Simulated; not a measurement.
**Forms of CaP3: one energy to predict**

These are results of DFT PBE, scalar-relativistic, plane waves, PAW, not measurements. All cells share a 420 eV cutoff and Γ-centred k meshes spaced at most about 0.3 Å⁻¹ (about 0.25 or finer for metals, 2π included). No spin polarisation.

These are static total energies at zero pressure. Rows are sorted by volume; energies count from the lowest form computed. Coordination counts P atoms around Ca (those within 1.25 times the shortest such distance or 1.15 times the sum of covalent radii; a plus sign parts nearer from farther groups). The table shows 5 of 6 forms computed.

```
row                     form             source  atoms  coordination  V (Å³/atom)  gap on mesh (eV)  ΔE (meV/atom)
  1  BiF3 (D0_3) type, Fm-3m           invented      4        Ca 8+6         18.8                 0            825
  2                 P4_2/mmc           invented      8        Ca 8+4         19.8                 0            350
  3                      P-1  Materials Project      8          Ca 9         20.3              0.08              0
  4                 P6_3/mmc           invented      8          Ca 6         22.3                 0            462
  5                       Cm           invented      4          Ca 9         24.2                 0              ?
```

The cell of row 5:

Space group Cm (No. 8). a = 8.993 Å, b = 4.378 Å, c = 5.947 Å, α = 90.00°, β = 124.38°, γ = 90.00°
| atom | site | symmetry | x | y | z |
| --- | --- | --- | --- | --- | --- |
| Ca | 2a | m | 0.0916 | 0.0000 | 0.8530 |
| P | 2a | m | 0.8761 | 0.5000 | 0.4438 |
| P | 2a | m | 0.1561 | 0.5000 | 0.5891 |
| P | 2a | m | 0.7445 | 0.0000 | 0.3109 |

Question: How far above the lowest form does the open row lie?

Answer: 238 meV/atom, which puts it above row 3 and below row 2. Counting P atoms around Ca, row 5 and the lowest form (row 3) both have Ca 9. Row 5 and the lowest form (row 3) both hold P–P nets.

Materials Project cells can be hypothetical, and an observed structure of this formula, if there is one, may be missing.

Weakly bound directions are ill-defined at this level, which has no dispersion term (P6_3/mmc), and this can change margins and order among such cells. In Cm, Fm-3m an odd number of electrons in the primitive cell allows no gap without spin; a larger cell or a magnetic state could open one. Cells relaxed within their symmetry can be saddle points. Some types were kept out of the candidates beforehand, so the set may lack a known form.
